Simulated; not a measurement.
Input and output of a single-point calculation on a 4-atom cell of LaN (P6_3mc) from a materials database (a PAW code, r2SCAN). The cell was relaxed with r2SCAN and then strained (isotropic +2.62 % on every length), with the atoms relaxed again with r2SCAN; k points keep the names of the unstrained zone.

```yaml
crystal:
  lattice:
    - [4.2637045487, 0.0, 0.0]
    - [-2.1318522744, 3.6924764534, 0.0]
    - [0.0, 0.0, 6.0210115835]
  atoms:
    - { symbol: La, position: [0.3333333333, 0.6666666667, 0.9987517728] }
    - { symbol: La, position: [0.6666666667, 0.3333333333, 0.4987517728] }
    - { symbol: "N", position: [0.3333333333, 0.6666666667, 0.4112482272] }
    - { symbol: "N", position: [0.6666666667, 0.3333333333, 0.9112482272] }
kpoints:
  mp_grid: { grid: [12, 12, 4] }
  band_path:
    path:
      - [0.0, 0.0, 0.0]
      - [0.5, 0.0, 0.0]
      - [0.3333333333, 0.3333333333, 0.0]
      - [0.0, 0.0, 0.5]
      - [0.5, 0.0, 0.5]
      - [0.3333333333, 0.3333333333, 0.5]
      - [0.270833, 0.364583, 0.0]
    npoints: 1
hamiltonian:
  xc: r2scan
scf:
  occupations: { method: fixed }
  n_extra_bands: 5
output:
  forces: true
  stress: true
  eigenvalues: true
```

The output follows, shortened, with numbered blanks.
```
Pseudopotential: La, paw, valence charge 11, recommended cutoff 500 eV (meta_gga)
Pseudopotential: N, paw, valence charge 5, recommended cutoff 500 eV (meta_gga)
Functional definition: r2SCAN
Crystal: 4 atoms, lattice volume = 94.793 Å³
[1]
Bands: 21, of which v1, the nominal top of the filled ones, is band 16 counted from 1 (15 counted from 0)
Symmetry: 12 space group operations
Space group: P63mc (ITA 186)
k-points: 57 of 576 (time reversal used)
NSCF: frozen V_eff on 7 k-points
Free energy (F): -13304.844677 eV
[2]
--- Forces (eV/Å), atoms counted from 1 ---
  atom   1  La      0.00000      0.00000    -0.00170
  atom   2  La      0.00000      0.00000    -0.00170
  atom   3  N       0.00000      0.00000      0.00167
  atom   4  N       0.00000      0.00000      0.00167
--- Stress (GPa, compression-positive) ---
[3]
--- Band table (eV; the first three rows and the last of 57) ---
[4]
```

The rows of the band table are 0: (0, 0, 0) = Γ, 1: (0, 0, 1/4), 2: (0, 0, -1/2) = A, 56: (1/3, 1/3, -1/2) = H.

**Question.** Give the withheld lines. They hold the Fermi energy and the band table, the stress, cutoff and plane waves at Γ.

**Answer.**
```
[1]
Basis set: ecut = 500 eV, 2427 PW (Γ)
[2]
Fermi energy:    8.341370 eV
[3]
       -6.857878       0.000000       0.000000
        0.000000      -6.857878       0.000000
        0.000000       0.000000      -5.356922
  P = ⅓ Tr σ = -6.3576 GPa (-63.576 kbar)
[4]
  k-point 0: bands = […, 6.3569, 6.3569, 6.9515, 6.9515, 7.1687, 7.9944, 9.9025, 11.5673, 11.5673, 11.9183, …]
  k-point 1: bands = […, 6.4073, 6.4073, 6.7881, 6.8237, 6.8237, 7.4206, 10.3769, 11.6522, 11.7979, 11.7979, …]
  k-point 2: bands = […, 6.5781, 6.5781, 6.5781, 6.5781, 6.7066, 6.7066, 11.0727, 11.0727, 12.1145, 12.1145, …]
  k-point 56: bands = […, 6.4893, 6.4893, 7.2713, 7.2713, 7.6687, 7.6687, 10.7875, 10.7875, 12.1816, 12.1816, …]
```
Only the leading digits can be foreseen; the rest is this run's record.

With r2SCAN the valence top lies at k = (0.271, 0.365, 0) and the conduction bottom at Γ, 1.56 eV higher; the smallest vertical gap, at Γ, is 1.91 eV. At this geometry r2SCAN finds -6.36 GPa, compression counted positive: its own equilibrium volume is smaller.

Command: `dft run input.yaml --threads 4 --pin off --max-ram 3686MiB --backend cpu --events-out ev --progress --plain --runs-dir out`. It took 18 s on 4 threads of Arm Neoverse N1 (shared host); peak host memory 0.57 GiB.

The values are computed, spin-unpolarised, and not measurements.

The runs are scalar-relativistic, without spin-orbit coupling.
